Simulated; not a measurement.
**NiPt: equation of state with r2SCAN**

Crystal: NiPt.

```
CELL_PARAMETERS angstrom
2.70994 0.00000 0.00000
0.00000 2.70994 0.00000
0.00000 0.00000 3.57832
ATOMIC_POSITIONS crystal
Pt 0.00000 0.00000 0.00000
Ni 0.50000 0.50000 0.50000
```

The cell comes from a database or a generator and needn't be the stable form of this composition.

```yaml
Program: an electronic-structure code
Task: equation of state
Functional: r2SCAN
Potentials_or_basis: built-in PAW
Cutoff: 500 eV
Density_cutoff: 2000 eV
k_mesh: 10 × 10 × 8
Occupations: fermi-dirac, width 0.05 eV
Spin: collinear spin, ferromagnetic start
Starting_moments: "[0.0, 1.0] μB"
```

* Equilibrium volume: 13.13 Å³/atom
* Bulk modulus at fixed shape and positions: 232 GPa
* Pressure derivative of the bulk modulus: 5.0

Energy against volume, from the lowest point:
```
volume (Å³/atom)  energy (meV/atom)
          12.351              37.94
          12.614              16.00
          12.876               3.71
          13.139               0.00
          13.402               3.90
          13.665              14.55
          13.928              31.14
```

All runs of the series together: 16 min on 2 threads of Intel(R) Xeon(R) Processor @ 2.50GHz (Skylake/Cascade Lake), on a shared host.

Caveat: the magnetic or orbital state may not be the lowest; the cell was scaled at fixed shape and fractional positions, which overstates the stiffness of a crystal with free parameters, most of all of layers and chains; the PAW data sets were made with another functional, which shifts forces and pressure a little. The run has no spin-orbit coupling, so splittings on Pt are missing.
